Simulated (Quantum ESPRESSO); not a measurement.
# AlAs (F-43m) in Quantum ESPRESSO: a series of runs

One crystal, AlAs, is run at these levels: LDA, vdW-DF-cx; tasks: Wannier functions, phonons and Raman activities, phonons.

All numbers are computed with Quantum ESPRESSO 7.5; they aren't measurements. Logs are shortened: lines on timing, memory, paths and dates and some standing lists are left out, and cuts for length are marked.

**What was measured.**

From a printed reference work, textbook, for a bulk crystal of AlAs: high-frequency dielectric constant 8.16.

How close the calculation comes is told below.

## Step 1: The crystal as given

Symmetry: F-43m, No. 216, cubic system. Conventional cell: a = 5.661 Å, b = 5.661 Å, c = 5.661 Å, α = 90.00°, β = 90.00°, γ = 90.00°. Around As (site symmetry -43m) lie 4 Al at 2.45 Å. Al (site symmetry -43m) is surrounded by 4 As at 2.45 Å.

## Step 2: Wannier functions, LDA

pw.in reads:

```
&CONTROL
  calculation = 'scf'
  prefix = 'pwscf'
  outdir = './tmp'
  pseudo_dir = './pseudo'
  tprnfor = .true.
  tstress = .true.
  disk_io = 'low'
/
&SYSTEM
  ibrav = 0
  nat = 2
  ntyp = 2
  ecutwfc = 80
  nbnd = 15
  occupations = 'smearing'
  smearing = 'fd'
  degauss = 0.00367493
/
&ELECTRONS
  conv_thr = 4d-10
  electron_maxstep = 120
  mixing_beta = 0.5
/
ATOMIC_SPECIES
As    74.9216 As.upf
Al    26.9815 Al.upf
CELL_PARAMETERS angstrom
   0.0000000000    2.8304000000    2.8304000000
   2.8304000000    0.0000000000    2.8304000000
   2.8304000000    2.8304000000    0.0000000000
ATOMIC_POSITIONS crystal
As     0.7500000000    0.7500000000    0.7500000000
Al     0.0000000000    0.0000000000    0.0000000000
K_POINTS automatic
6 6 6 0 0 0
```

nscf.in reads:

```
&CONTROL
  calculation = 'nscf'
  prefix = 'pwscf'
  outdir = './tmp'
  pseudo_dir = './pseudo'
  disk_io = 'low'
/
&SYSTEM
  ibrav = 0
  nat = 2
  ntyp = 2
  ecutwfc = 80
  nbnd = 21
  occupations = 'smearing'
  smearing = 'fd'
  degauss = 0.00367493
  nosym = .true.
  noinv = .true.
/
&ELECTRONS
  conv_thr = 1d-09
  electron_maxstep = 120
  mixing_beta = 0.5
  diago_full_acc = .true.
/
ATOMIC_SPECIES
As    74.9216 As.upf
Al    26.9815 Al.upf
CELL_PARAMETERS angstrom
   0.0000000000    2.8304000000    2.8304000000
   2.8304000000    0.0000000000    2.8304000000
   2.8304000000    2.8304000000    0.0000000000
ATOMIC_POSITIONS crystal
As     0.7500000000    0.7500000000    0.7500000000
Al     0.0000000000    0.0000000000    0.0000000000
K_POINTS crystal
125
  0.00000000   0.00000000   0.00000000 8.00000000e-03
  0.00000000   0.00000000   0.20000000 8.00000000e-03
  0.00000000   0.00000000   0.40000000 8.00000000e-03
  0.00000000   0.00000000   0.60000000 8.00000000e-03
  0.00000000   0.00000000   0.80000000 8.00000000e-03
  0.00000000   0.20000000   0.00000000 8.00000000e-03
[... 117 lines left out ...]
  0.80000000   0.80000000   0.60000000 8.00000000e-03
  0.80000000   0.80000000   0.80000000 8.00000000e-03
```

pw2wan.in reads:

```
&INPUTPP
  prefix = 'pwscf'
  outdir = './tmp'
  seedname = 'w'
  write_mmn = .true.
  write_amn = .true.
/
```

bands.in reads:

```
&CONTROL
  calculation = 'bands'
  prefix = 'pwscf'
  outdir = './tmp'
  pseudo_dir = './pseudo'
  disk_io = 'low'
/
&SYSTEM
  ibrav = 0
  nat = 2
  ntyp = 2
  ecutwfc = 80
  nbnd = 21
  occupations = 'smearing'
  smearing = 'fd'
  degauss = 0.00367493
/
&ELECTRONS
  conv_thr = 1d-08
  electron_maxstep = 120
  mixing_beta = 0.5
  diago_full_acc = .true.
/
ATOMIC_SPECIES
As    74.9216 As.upf
Al    26.9815 Al.upf
CELL_PARAMETERS angstrom
   0.0000000000    2.8304000000    2.8304000000
   2.8304000000    0.0000000000    2.8304000000
   2.8304000000    2.8304000000    0.0000000000
ATOMIC_POSITIONS crystal
As     0.7500000000    0.7500000000    0.7500000000
Al     0.0000000000    0.0000000000    0.0000000000
K_POINTS crystal
77
  0.00000000   0.00000000   0.00000000 1
  0.04166700   0.00000000   0.04166700 1
  0.08333300   0.00000000   0.08333300 1
  0.12500000   0.00000000   0.12500000 1
  0.16666700   0.00000000   0.16666700 1
  0.20833300   0.00000000   0.20833300 1
[... 69 lines left out ...]
  0.53125000   0.06250000   0.53125000 1
  0.50000000   0.00000000   0.50000000 1
```

w.win reads:

```
num_wann = 8
num_bands = 16
guiding_centres = true
dis_froz_max = 8.6
dis_num_iter = 600
dis_mix_ratio = 0.5
dis_conv_tol = 1.0d-9
num_iter = 400
conv_tol = 1.0d-9
conv_window = 4
num_print_cycles = 40
fermi_energy = 6.9276
bands_plot = true
write_hr = true
mp_grid = 5 5 5
exclude_bands = 1-5
begin projections
As: s;p
Al: s;p
end projections
begin unit_cell_cart
ang
  0.0000000000   2.8304000000   2.8304000000
  2.8304000000   0.0000000000   2.8304000000
  2.8304000000   2.8304000000   0.0000000000
end unit_cell_cart
begin atoms_frac
As   0.7500000000   0.7500000000   0.7500000000
Al   0.0000000000   0.0000000000   0.0000000000
end atoms_frac
begin kpoint_path
G   0.0000000000   0.0000000000   0.0000000000  X   0.5000000000   0.0000000000   0.5000000000
X   0.5000000000   0.0000000000   0.5000000000  W   0.5000000000   0.2500000000   0.7500000000
W   0.5000000000   0.2500000000   0.7500000000  K   0.3750000000   0.3750000000   0.7500000000
K   0.3750000000   0.3750000000   0.7500000000  G   0.0000000000   0.0000000000   0.0000000000
G   0.0000000000   0.0000000000   0.0000000000  L   0.5000000000   0.5000000000   0.5000000000
L   0.5000000000   0.5000000000   0.5000000000  U   0.6250000000   0.2500000000   0.6250000000
U   0.6250000000   0.2500000000   0.6250000000  W   0.5000000000   0.2500000000   0.7500000000
W   0.5000000000   0.2500000000   0.7500000000  L   0.5000000000   0.5000000000   0.5000000000
L   0.5000000000   0.5000000000   0.5000000000  K   0.3750000000   0.3750000000   0.7500000000
U   0.6250000000   0.2500000000   0.6250000000  X   0.5000000000   0.0000000000   0.5000000000
end kpoint_path
bands_num_points = 12
begin kpoints
  0.00000000   0.00000000   0.00000000
  0.00000000   0.00000000   0.20000000
  0.00000000   0.00000000   0.40000000
  0.00000000   0.00000000   0.60000000
  0.00000000   0.00000000   0.80000000
  0.00000000   0.20000000   0.00000000
[... 117 lines left out ...]
  0.80000000   0.80000000   0.60000000
  0.80000000   0.80000000   0.80000000
end kpoints
```

Potentials or basis: PseudoDojo 0.4.1 SR LDA standard.

The run is started by

```sh
> OMP_NUM_THREADS=1 pw.x -in pw.in > pw.out
> OMP_NUM_THREADS=1 pw.x -in nscf.in > nscf.out
> wannier90.x -pp w
> OMP_NUM_THREADS=1 pw2wannier90.x -in pw2wan.in > pw2wan.out
> wannier90.x w
> OMP_NUM_THREADS=1 pw.x -in bands.in > bands.out
```

pw.out:

```text
This program is part of the open-source Quantum ESPRESSO suite
     for quantum simulation of materials; please cite
[... 9 lines left out ...]
     --------------------
     sticks:   dense  smooth     PW     G-vecs:    dense   smooth      PW
     Sum        1261    1261    367                29603    29603    4645

     Using Slab Decomposition

     bravais-lattice index     =            0
     lattice parameter (alat)  =       7.5642  a.u.
     unit-cell volume          =     306.0343 (a.u.)^3
     number of atoms/cell      =            2
     number of atomic types    =            2
     number of electrons       =        18.00
     number of Kohn-Sham states=           15
     kinetic-energy cutoff     =      80.0000  Ry
     charge density cutoff     =     320.0000  Ry
     scf convergence threshold =      4.0E-10
     mixing beta               =       0.5000
     number of iterations used =            8  plain     mixing
     Exchange-correlation= SLA  PW   NOGX NOGC
                           (   1   4   0   0   0   0   0)

     celldm(1)=   7.564177  celldm(2)=   0.000000  celldm(3)=   0.000000
     celldm(4)=   0.000000  celldm(5)=   0.000000  celldm(6)=   0.000000

     crystal axes: (cart. coord. in units of alat)
               a(1) = (   0.000000   0.707107   0.707107 )
               a(2) = (   0.707107   0.000000   0.707107 )
               a(3) = (   0.707107   0.707107   0.000000 )

     reciprocal axes: (cart. coord. in units 2 pi/alat)
               b(1) = ( -0.707107  0.707107  0.707107 )
               b(2) = (  0.707107 -0.707107  0.707107 )
               b(3) = (  0.707107  0.707107 -0.707107 )

     PseudoPot. # 1 for As read from file:
     As.upf
     Pseudo is Norm-conserving + core correction, Zval = 15.0
     Generated using ONCVPSP code by D. R. Hamann
     Using radial grid of 1326 points,  6 beta functions with:
                l(1) =   0
                l(2) =   0
                l(3) =   1
                l(4) =   1
                l(5) =   2
                l(6) =   2

     PseudoPot. # 2 for Al read from file:
     Al.upf
     Pseudo is Norm-conserving + core correction, Zval =  3.0
     Generated using ONCVPSP code by D. R. Hamann
     Using radial grid of 1854 points,  6 beta functions with:
                l(1) =   0
                l(2) =   0
                l(3) =   1
                l(4) =   1
                l(5) =   2
                l(6) =   2

     atomic species   valence    mass     pseudopotential
     As               15.00    74.92160     As( 1.00)
     Al                3.00    26.98150     Al( 1.00)

     24 Sym. Ops. (no inversion) found

   Cartesian axes

     site n.     atom                  positions (alat units)
         1        As     tau(   1) = (   1.0606602   1.0606602   1.0606602  )
         2        Al     tau(   2) = (   0.0000000   0.0000000   0.0000000  )

     number of k points=    16  Fermi-Dirac smearing, width (Ry)=  0.0037
                       cart. coord. in units 2pi/alat
        k(    1) = (   0.0000000   0.0000000   0.0000000), wk =   0.0092593
        k(    2) = (   0.1178511   0.1178511  -0.1178511), wk =   0.0740741
        k(    3) = (   0.2357023   0.2357023  -0.2357023), wk =   0.0740741
        k(    4) = (  -0.3535534  -0.3535534   0.3535534), wk =   0.0370370
        k(    5) = (   0.2357023   0.0000000  -0.0000000), wk =   0.0555556
        k(    6) = (   0.3535534   0.1178511  -0.1178511), wk =   0.2222222
[... 8 lines left out ...]
        k(   15) = (  -0.1178511  -0.3535534   0.5892557), wk =   0.2222222
        k(   16) = (  -0.7071068   0.2357023   0.0000000), wk =   0.1111111

     Dense  grid:    29603 G-vectors     FFT dimensions: (  45,  45,  45)

     Initial potential from superposition of free atoms

     starting charge      17.9976, renormalised to      18.0000
     Starting wfcs are   13 randomized atomic wfcs +    2 random wfcs

     Self-consistent Calculation

     iteration #  1     ecut=    80.00 Ry     beta= 0.50
     Davidson diagonalization with overlap
     ethr =  1.00E-02,  avg # of iterations =  5.4

     Threshold (ethr) on eigenvalues was too large:
     Diagonalizing with lowered threshold

     Davidson diagonalization with overlap
     ethr =  3.74E-04,  avg # of iterations =  2.8

     total energy              =    -216.73709118 Ry
     estimated scf accuracy    <       0.06754748 Ry
[... 50 lines left out ...]
     iteration #  9     ecut=    80.00 Ry     beta= 0.50
     Davidson diagonalization with overlap
     ethr =  6.21E-11,  avg # of iterations =  2.0

     End of self-consistent calculation

          k = 0.0000 0.0000 0.0000 (  3695 PWs)   bands (ev):

   -28.3076 -28.3076 -28.3076 -28.2955 -28.2955  -5.6637   6.2534   6.2534
     6.2534   8.0892  10.5129  10.5129  10.5129  14.8899  15.3366

          k = 0.1179 0.1179-0.1179 (  3698 PWs)   bands (ev):

   -28.3075 -28.3073 -28.3073 -28.2955 -28.2955  -5.3976   4.1199   5.9908
     5.9908   8.9339  10.9471  10.9471  11.3464  14.5116  14.5116

          k = 0.2357 0.2357-0.2357 (  3675 PWs)   bands (ev):

   -28.3073 -28.3068 -28.3068 -28.2954 -28.2954  -4.7257   1.7330   5.5915
     5.5915   8.4901  11.0873  11.0873  13.6073  15.3060  15.3060

          k =-0.3536-0.3536 0.3536 (  3708 PWs)   bands (ev):

   -28.3073 -28.3066 -28.3066 -28.2953 -28.2953  -4.2597   0.6627   5.4305
     5.4305   8.2622  10.9071  10.9071  13.8535  17.2291  17.7763

          k = 0.2357 0.0000-0.0000 (  3675 PWs)   bands (ev):

   -28.3078 -28.3071 -28.3071 -28.2956 -28.2953  -5.3078   4.2009   5.4698
     5.4698   9.4785  10.0401  11.8349  11.8349  13.1395  15.8268

          k = 0.3536 0.1179-0.1179 (  3700 PWs)   bands (ev):

   -28.3077 -28.3067 -28.3066 -28.2957 -28.2951  -4.7596   2.3760   4.8138
     5.0250   9.2597  10.6677  11.7488  12.4332  14.9395  16.4372

          k =-0.2357-0.4714 0.4714 (  3704 PWs)   bands (ev):
[... 6 lines left out ...]
   -28.3072 -28.3067 -28.3066 -28.2954 -28.2953  -4.3197   1.3176   3.9196
     5.3742   9.4415  11.0418  11.6668  13.5967  14.6889  16.1924

          k = 0.0000-0.2357 0.2357 (  3703 PWs)   bands (ev):

   -28.3074 -28.3071 -28.3069 -28.2955 -28.2953  -4.9882   2.9085   4.5635
     5.9142   9.8158  10.9271  11.2094  12.0785  13.5232  15.7416

          k = 0.4714 0.0000-0.0000 (  3691 PWs)   bands (ev):

   -28.3081 -28.3061 -28.3061 -28.2959 -28.2948  -4.3908   1.9332   4.4620
     4.4620   8.1653   9.1694  14.3580  14.3580  15.1101  17.2888

          k =-0.1179-0.5893 0.5893 (  3692 PWs)   bands (ev):
[... 6 lines left out ...]
   -28.3074 -28.3064 -28.3061 -28.2956 -28.2951  -3.8542   1.1862   2.7121
     4.7192   8.7655  12.5051  13.5141  13.7605  14.0807  15.1693

          k =-0.7071 0.0000 0.0000 (  3692 PWs)   bands (ev):

   -28.3083 -28.3056 -28.3056 -28.2961 -28.2946  -3.7200   0.8101   4.0807
     4.0807   7.6019   8.4627  16.4505  16.4505  17.7955  18.8954

          k =-0.2357-0.4714 0.7071 (  3694 PWs)   bands (ev):
[... 6 lines left out ...]
   -28.3072 -28.3068 -28.3059 -28.2956 -28.2951  -3.8538   1.1168   3.0632
     4.2204  10.1190  10.7568  12.8851  13.5940  14.5398  17.6639

          k =-0.7071 0.2357 0.0000 (  3700 PWs)   bands (ev):

   -28.3077 -28.3063 -28.3056 -28.2958 -28.2949  -3.6966   1.0499   3.3052
     3.5542   9.3506  10.2946  13.2929  14.0060  16.7206  18.5693

     the Fermi energy is     6.9284 ev

!    total energy              =    -216.74324414 Ry
     estimated scf accuracy    <          4.0E-11 Ry
     smearing contrib. (-TS)   =      -0.00000000 Ry
     internal energy E=F+TS    =    -216.74324414 Ry

     The total energy is F=E-TS. E is the sum of the following terms:
     one-electron contribution =    -135.68651519 Ry
     hartree contribution      =      74.97158456 Ry
     xc contribution           =     -48.98958746 Ry
     ewald contribution        =    -107.03872604 Ry

     convergence has been achieved in   9 iterations

     Forces acting on atoms (cartesian axes, Ry/au):

     atom    1 type  1   force =     0.00000000    0.00000000   -0.00000000
     atom    2 type  2   force =    -0.00000000   -0.00000000   -0.00000000

     Total force =     0.000000     Total SCF correction =     0.000000

     Computing stress (Cartesian axis) and pressure

          total   stress  (Ry/bohr**3)                   (kbar)     P=      -15.13
  -0.00010288   0.00000000   0.00000000          -15.13        0.00        0.00
   0.00000000  -0.00010288   0.00000000            0.00      -15.13        0.00
   0.00000000   0.00000000  -0.00010288            0.00        0.00      -15.13

=------------------------------------------------------------------------------=
   JOB DONE.
=------------------------------------------------------------------------------=
```

Wall time 5.2 min (1 thread of Intel Xeon Platinum 8259CL at 2.50GHz (Skylake/Cascade Lake), shared host); peak memory 0.19 GiB.

Results:

```
Free energy                   : -2948.9421 eV
Pressure                      : -1.5 GPa
Band gap on the k mesh        : 1.35 eV, indirect (least direct gap 1.84 eV)
Band gap along the path       : 1.35 eV, indirect (least direct gap 1.84 eV)
Total Wannier spread          : 11.23 Å² over 8 functions
RMS miss of the Wannier bands : 0.023 eV
```

Levels at the corners of the path, in eV from the valence-band top:
| point | band 5 | band 6 | band 7 | band 8 | band 9 | band 10 | band 11 | band 12 | band 13 | band 14 |
| --- | --- | --- | --- | --- | --- | --- | --- | --- | --- | --- |
| Γ | -34.55 | -11.92 | 0.00 | 0.00 | 0.00 | 1.84 | 4.26 | 4.26 | 4.26 | 8.64 |
| X | -34.55 | -9.97 | -5.44 | -2.17 | -2.17 | 1.35 | 2.21 | 10.20 | 10.20 | 11.54 |
| W | -34.55 | -9.94 | -5.10 | -3.19 | -2.84 | 4.26 | 5.57 | 5.62 | 5.99 | 10.48 |
| K | -34.55 | -10.00 | -5.19 | -3.43 | -1.80 | 2.15 | 4.90 | 8.11 | 8.20 | 8.63 |
| Γ | -34.55 | -11.92 | 0.00 | 0.00 | 0.00 | 1.84 | 4.26 | 4.26 | 4.26 | 8.64 |
| L | -34.55 | -10.51 | -5.59 | -0.82 | -0.82 | 2.01 | 4.65 | 4.65 | 7.60 | 10.98 |
| U | -34.55 | -10.00 | -5.19 | -3.43 | -1.80 | 2.15 | 4.90 | 8.11 | 8.20 | 8.63 |
| W | -34.55 | -9.94 | -5.10 | -3.19 | -2.84 | 4.26 | 5.57 | 5.62 | 5.99 | 10.48 |
| L | -34.55 | -10.51 | -5.59 | -0.82 | -0.82 | 2.01 | 4.65 | 4.65 | 7.60 | 10.98 |
| K | -34.55 | -10.00 | -5.19 | -3.43 | -1.80 | 2.15 | 4.90 | 8.11 | 8.20 | 8.63 |
| U | -34.55 | -10.00 | -5.19 | -3.43 | -1.80 | 2.15 | 4.90 | 8.11 | 8.20 | 8.63 |
| X | -34.55 | -9.97 | -5.44 | -2.17 | -2.17 | 1.35 | 2.21 | 10.20 | 10.20 | 11.54 |

Wannier functions:
```tsv
function	nearest atom	distance (Å)	spread (Å²)	on-site energy from the reference level (eV)
1	1 As	0.58	1.38	-2.37
2	1 As	0.59	1.38	-2.37
3	1 As	0.58	1.38	-2.37
4	1 As	0.58	1.38	-2.37
5	2 Al	0.98	1.43	2.46
6	2 Al	0.98	1.43	2.45
7	2 Al	0.98	1.43	2.45
8	2 Al	0.98	1.43	2.46
```

Parts of the spread (Å²): invariant 9.81, diagonal 0.025, off-diagonal 1.39, total 11.23. Against the direct bands the interpolation misses by 23 meV (root mean square) and 93 meV at most, for states up to 1 eV over the reference level.

Caveat: the Wannier minimisation didn't converge. A hybrid or GW would open this gap; LDA tends to underestimate it.

[end of part 1 of 3]
